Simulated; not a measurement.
The system is TaS2.

```
Ta S
1.0
     3.33852    0.00000    0.00000
    -1.66926    2.89124    0.00000
     0.00000    0.00000   12.55107
Ta S
2 4
Direct
  0.00000 0.00000 0.75000
  0.00000 0.00000 0.25000
  0.33333 0.66667 0.37347
  0.66667 0.33333 0.87347
  0.66667 0.33333 0.62653
  0.33333 0.66667 0.12653
```

The cell is a database's computed one.

| Quantity | Value |
| --- | --- |
| Program | unnamed code |
| Task | relaxation of cell and atoms |
| Functional | LDA |
| Potentials or basis | built-in PAW |
| Cutoff | 420 eV (not typed: the program's choice for these potentials) |
| k mesh | 9 × 9 × 3 |
| Occupations | fermi-dirac, width 0.05 eV |
| Spin | no spin polarisation |

At the start: volume 20.19 Å³/atom.

Task: How do energy, volume and symmetry change on relaxing?

Result: It ends after 8 steps and the volume is 17.80 Å³/atom (-11.8 %); space group P6_3/mmc (No. 194, to 0.05 Å).

Step by step:
| step | energy change (eV) | largest force (eV/Å) | volume (Å³) |
| --- | --- | --- | --- |
| 1 | 0.0000 | 0.2709 | 121.15 |
| 2 | -0.1263 | 0.0714 | 114.36 |
| 3 | -0.1471 | 0.0502 | 111.92 |
| 4 | -0.1761 | 0.0519 | 107.23 |
| 5 | -0.1788 | 0.0008 | 106.08 |
| 6 | -0.1793 | 0.0272 | 106.85 |
| 7 | -0.1794 | 0.0016 | 106.79 |
| 8 | -0.1779 | 0.0019 | 106.79 |

Final structure:
```yaml
crystal:
  lattice:
    - [3.27113, 0.00000, 0.00000]
    - [-1.63556, 2.83288, 0.00000]
    - [0.00000, 0.00000, 11.52437]
  atoms:
    - { symbol: Ta, position: [0.00000, 0.00000, 0.75000] }
    - { symbol: Ta, position: [0.00000, 0.00000, 0.25000] }
    - { symbol: S, position: [0.33333, 0.66667, 0.38453] }
    - { symbol: S, position: [0.66667, 0.33333, 0.88453] }
    - { symbol: S, position: [0.66667, 0.33333, 0.61547] }
    - { symbol: S, position: [0.33333, 0.66667, 0.11547] }
```

Caveat: the plane-wave basis is chosen anew once the cell has moved, so the energies of steps on either side of that aren't comparable; the PAW data sets come from PBE, with cores solved anew for the run's functional, which leaves a small shift of forces and pressure.

Timing: the LDA cell relaxation behind this (6 atoms in its input) needed 21 s of wall time on 2 threads of Intel Xeon Platinum 8581C (Emerald Rapids), with a peak memory of 0.48 GiB. Command: `dft run input.yaml --threads 2 --pin off --max-ram 5120MiB --backend cpu --events-out ev --progress --plain --runs-dir out`. The host was shared with other jobs. The program was a development build.
